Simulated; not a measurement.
**HfCo: properties at the relaxed cell**

One table from this session's results is given with a row withheld; the runs are named, their logs left out.

Program: an electronic-structure code. Level of theory: DFT PBEsol, scalar-relativistic, plane waves, PAW. These are calculated values, not measurements.

2 further runs of the same task are left out: 2 set aside as unsound or not needed.

**The system as given**

It takes space group Pm-3m (No. 221, cubic). Conventional cell: a = 3.110 Å, b = 3.110 Å, c = 3.110 Å, α = 90.00°, β = 90.00°, γ = 90.00°. Around Hf (site symmetry m-3m) lie 8 Co at 2.69 Å. Co (site symmetry m-3m) is surrounded by 8 Hf at 2.69 Å.

Structure file:

```cif
data_structure
_symmetry_space_group_name_H-M 'P 1'
_symmetry_Int_Tables_number 1
_cell_length_a 3.1100
_cell_length_b 3.1100
_cell_length_c 3.1100
_cell_angle_alpha 90.000
_cell_angle_beta 90.000
_cell_angle_gamma 90.000
_cell_volume 30.08
loop_
_atom_site_label
_atom_site_type_symbol
_atom_site_fract_x
_atom_site_fract_y
_atom_site_fract_z
_atom_site_occupancy
Hf1 Hf 0.50000 0.50000 0.50000 1
Co1 Co 0.00000 0.00000 0.00000 1
```

It is the result of an earlier relaxation at this level (volume 15.04 Å³/atom; gap on the mesh: none (metal)).

The first run:

File input.yaml:

```yaml
crystal:
  lattice:
    - [3.1100226611, 0.0, 0.0]
    - [0.0, 3.1100226611, 0.0]
    - [0.0, 0.0, 3.1100226611]
  atoms:
    - { symbol: Hf, position: [0.5, 0.5, 0.5] }
    - { symbol: Co, position: [0.0, 0.0, 0.0] }
basis:
  ecutwfc: 420
kpoints:
  mp_grid: { grid: [14, 14, 14] }
  band_path:
    path:
      - [[0.0, 0.0, 0.0], [0.0, 0.5, 0.0], [0.5, 0.5, 0.0], [0.0, 0.0, 0.0], [0.5, 0.5, 0.5], [0.0, 0.5, 0.0]]
      - [[0.5, 0.5, 0.5], [0.5, 0.5, 0.0]]
    npoints: 14
hamiltonian:
  xc: pbesol
scf:
  occupations: { method: gaussian, width: 0.1 }
  n_extra_bands: 6
output:
  forces: true
  stress: true
  eigenvalues: true
  populations: true
  dos: { projected: true, de: 0.02, nscf_kmesh: { grid: [21, 21, 21] } }
  bader: true
  write_density: true
  write_potential: true
  elf: true
  volumetric_format: npy
```

On the command line:

```
$ dft run input.yaml --threads 1 --pin off --max-ram 2560MiB --backend cpu --events-out ev --progress --plain --runs-dir out
```

Among the steps run: Electronic structure at the relaxed geometry; The cell scaled to 0.97 of its volume; The cell scaled to 1.03 of its volume; Point at V/V0 = 0.94; The cell scaled to 1.06 of its volume.

One table of the session follows, with a row left open; its other results are not shown here.

It belongs to the step «Equation of state». 

```
volume (Å³/atom)  energy above the lowest point (meV/atom)  pressure (GPa)
          14.138                                      33.6           12.53
          14.589                                       8.0            5.80
          15.040                                       0.0            0.00
          15.492                                         ?               ?
          15.943                                      27.5           -9.31
```

**Question.** Estimate the row for volume (Å³/atom) = 15.492.

Worked estimate for «energy above the lowest point (meV/atom)». A straight line through the neighbours (15.040, 0.0) and (15.943, 27.5) gives 0.0 + (27.5 − 0.0) × (15.492 − 15.040) / (15.943 − 15.040) = 13.8; a parabola fitted to 3 rows on both sides gives 6.5.

As computed: energy above the lowest point (meV/atom): 7.2; pressure (GPa): -5.00. In «energy above the lowest point (meV/atom)» the line misses by +6.6 and the parabola by -0.7.

Caveats from the session: Spin polarisation is off in the runs that give these values; a magnetic solution could lie lower.

Timing: 5 of the runs behind this (PBEsol single point; inputs of 2 atoms) took 9 to 43 s of wall time each (median 12 s), on one thread of Arm Neoverse N1. The hosts were shared, so the times are rough. The program was a development build.
